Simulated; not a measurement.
# ScAl: biaxial strain in the a-b plane

The task here is to estimate one member of a computed series from the others.

Method: DFT r2SCAN, scalar-relativistic, plane waves, PAW.

2 further runs of the same task are left out: 2 set aside as unsound or not needed.

## The system as given

Symmetry: Pm-3m, No. 221, cubic system. The conventional cell has a = 3.369 Å, b = 3.369 Å, c = 3.369 Å, α = 90.00°, β = 90.00°, γ = 90.00°. Sc (site symmetry m-3m) is surrounded by 8 Al at 2.92 Å. Al (site symmetry m-3m) has 8 Sc at 2.92 Å as nearest neighbours.

As a file:

```
Sc Al
1.0
     3.36910    0.00000    0.00000
     0.00000    3.36910    0.00000
     0.00000    0.00000    3.36910
Sc Al
1 1
Cartesian
  1.6845 1.6845 1.6845
  0.0000 0.0000 0.0000
```

It goes back to an entry of the Materials Project, which need not be the stable form.

It is the result of an earlier relaxation at this level (volume 19.12 Å³/atom; gap on the mesh: none (metal)).

Set-up of the first run:

input.yaml

```yaml
crystal:
  lattice:
    - [3.3690951364, 0.0, 0.0]
    - [0.0, 3.3690951364, 0.0]
    - [0.0, 0.0, 3.3690951364]
  atoms:
    - { symbol: Sc, position: [0.5, 0.5, 0.5] }
    - { symbol: Al, position: [0.0, 0.0, 0.0] }
basis:
  ecutwfc: 500
kpoints:
  mp_grid: { grid: [16, 16, 16] }
hamiltonian:
  xc: r2scan
scf:
  occupations: { method: gaussian, width: 0.1 }
output:
  forces: true
  stress: true
  eigenvalues: true
```

Launch:

```
dft run input.yaml --threads 1 --pin off --max-ram 2560MiB --backend cpu --events-out ev --progress --plain --runs-dir out
```

Among the steps run: Zero strain; At -2.0 %; The cell strained by +2.0 %; Strain -4.0 %; The cell strained by +4.0 %; The cell strained by -6.0 %; The cell strained by +6.0 %.

One table of the session follows, with a row left open; its other results are not shown here.

It belongs to the step «Energy and stress against strain (a metal throughout)». Lengths are those of the vectors of the cell that was run; stresses in GPa:

| strain (%) | ΔE (meV/atom) | a (Å) | b (Å) | c (Å) |
| --- | --- | --- | --- | --- |
| -6.0 | 7.5 | 3.167 | 3.167 | 3.854 |
| -4.0 | 8.3 | 3.234 | 3.234 | 3.664 |
| -2.0 | 3.0 | 3.302 | 3.302 | 3.485 |
| +0.0 | 0.0 | 3.369 | 3.369 | 3.369 |
| +2.0 | 3.6 | 3.436 | 3.436 | 3.284 |
| +4.0 | ? | ? | ? | ? |
| +6.0 | 32.3 | 3.571 | 3.571 | 3.151 |

Q: Estimate the row for strain (%) = +4.0 from the others.

Worked estimate for «ΔE (meV/atom)». A straight line through the neighbours (2.0, 3.6) and (6.0, 32.3) gives 3.6 + (32.3 − 3.6) × (4.0 − 2.0) / (6.0 − 2.0) = 17.9; a parabola fitted to 3 rows on both sides gives 14.4.

The run gave: ΔE (meV/atom): 14.0; a (Å): 3.504; b (Å): 3.504; c (Å): 3.208. In «ΔE (meV/atom)» the line misses by +3.9 and the parabola by +0.4.

ΔE is over the unstrained cell. Stress in GPa, positive in compression, on the Cartesian axes of the input. 

Wall times with 2 atoms in the input: r2SCAN single point, 20 s on one thread of Intel Xeon at 2.5 GHz (Skylake/Cascade Lake); r2SCAN cell relaxation (7 runs), 18 s to 2.9 min each on one thread of Arm Neoverse V1. The times give a sense of scale, and aren't a controlled comparison. The hosts were shared, and the program was a development build.
